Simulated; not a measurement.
InGaP2: the effect of target pressure

The system is InGaP2.

```
In Ga P
1.0
     2.02737    1.17050    6.63434
    -2.02737    1.17050    6.63434
     0.00000   -2.34101    6.63434
In Ga P
1 1 2
Direct
  0.49975 0.49975 0.49975
  0.99978 0.99978 0.99978
  0.37004 0.37004 0.37004
  0.88043 0.88043 0.88043
```

The cell comes from a database or a generator and needn't be the stable form of this composition.

Alike in all runs:

| Item | Value |
| --- | --- |
| Program | unnamed code |
| Task | relaxation of cell and atoms |
| Functional | PBEsol |
| Potentials or basis | built-in PAW |
| Cutoff | 420 eV (not typed: the program's choice for these potentials) |
| k mesh | 8 × 8 × 8 |
| Occupations | fermi-dirac, width 0.05 eV |
| Spin | no spin polarisation |

Each run relaxes the cell or the atoms first.

```csv
target pressure,relaxed volume (Å³/atom),gap on the mesh (eV)
0 GPa,22.72,0.66
2 GPa,22.14,0.78
5 GPa,21.41,0.93
10 GPa,20.40,1.06
20 GPa,?,?
30 GPa,17.85,0.63
```

Task: What does the run with target pressure 20 GPa give?

Result: Relaxed volume 18.93 Å³/atom; gap on the mesh 0.85 eV.

Worked out: In Murnaghan's law V^(-B') rises as a straight line in P. The other rows fit best with B' = 3.9, V0 = 22.71 Å³/atom and B0 = 75 GPa, which gives 18.92 Å³/atom at 20 GPa, against the run's 18.93. A parabola through the other rows of the gap on the mesh, of slope -0.0219 eV per GPa there, gives 1.06 eV, against the run's 0.85.

Caveats: the plane-wave basis is chosen anew once the cell has moved, so the energies of steps on either side of that aren't comparable; spin-orbit coupling is left out, which moves the levels of the heavy elements; the PAW data sets come from PBE, with cores solved anew for the run's functional, which leaves a small shift of forces and pressure; the volume moved by over 15 % (some runs).

A k mesh can miss the band edges.

Timing: 6 timed runs behind this (PBEsol cell relaxation; inputs of 4 atoms) took 34 to 55 s of wall time each (median 43 s), on 2 threads of Intel Xeon Platinum 8259CL (Skylake/Cascade Lake). Launch command: `dft run input.yaml --threads 2 --pin off --max-ram 5632MiB --backend cpu --events-out ev --progress --plain --runs-dir out`. The hosts were shared, so the times are rough. The program was a development build.
